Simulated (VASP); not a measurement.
Crystal: BiTeBr.

```
CELL_PARAMETERS angstrom
4.30963 0.00000 0.00000
-2.15481 3.73224 0.00000
0.00000 0.00000 6.80777
ATOMIC_POSITIONS crystal
Bi 0.00000 0.00000 0.00615
Te 0.33333 0.66667 0.26093
Br 0.66667 0.33333 0.73292
```

The cell is a database's computed one.

| Property | Result |
| --- | --- |
| Program | VASP 6.6.1 |
| Task | single point |
| Functional | PBE |
| Potentials or basis | VASP PAW PBE potentials, release 64 (Bi_d, Te, Br) |
| Cutoff | 520 eV |
| k mesh | 7 × 7 × 4 |
| Occupations | fermi-dirac, width 0.05 eV |
| Spin | no spin polarisation |

On this cell: pressure 0.9 GPa; largest force 0.125 eV/Å; band gap on the k mesh 1.28 eV, direct.

The same run follows on a disturbed copy (atoms moved at random, drawn with an rms of 0.05 Å):

```
Bi Te Br
1.0
     4.30963    0.00000    0.00000
    -2.15481    3.73224    0.00000
     0.00000    0.00000    6.80777
Bi Te Br
1 1 1
Cartesian
  -0.0138 -0.0087 0.0468
  0.0080 2.4941 1.7848
  2.1451 1.2616 4.9189
```

Task: What does the disturbed cell give?

Result: The energy moves by +1.9 meV/atom; pressure 0.4 GPa; largest force 0.252 eV/Å; band gap on the k mesh 1.24 eV, direct.

Forces in eV/Å, atoms in the order of the input:
```
Bi   0.067  0.047 -0.238
Te  -0.086 -0.032  0.070
Br   0.019 -0.015  0.168
```

Stress tensor (GPa, compression positive):
```
 0.52  0.13 -0.26
 0.13  0.49 -0.04
-0.26 -0.04  0.20
```

Caveats: spin-orbit coupling is left out, which as a rule narrows the gap of such compounds by several tenths of an eV; an odd mesh through Γ misses points on the zone boundary, where band edges often lie; this functional lacks dispersion, which binds the layers, so the pressure and a relaxed spacing across them are unreliable (some runs).

Time and hardware: of two timed runs behind this (PBE single point; inputs of 3 atoms), the shorter needed 53 s of wall time and the longer 1.7 min, on one MPI rank of Intel Xeon 6975P-C (Granite Rapids). Launch command: `mpirun -np 1 vasp_std > vasp.out`. The hosts were shared, so the times are rough.
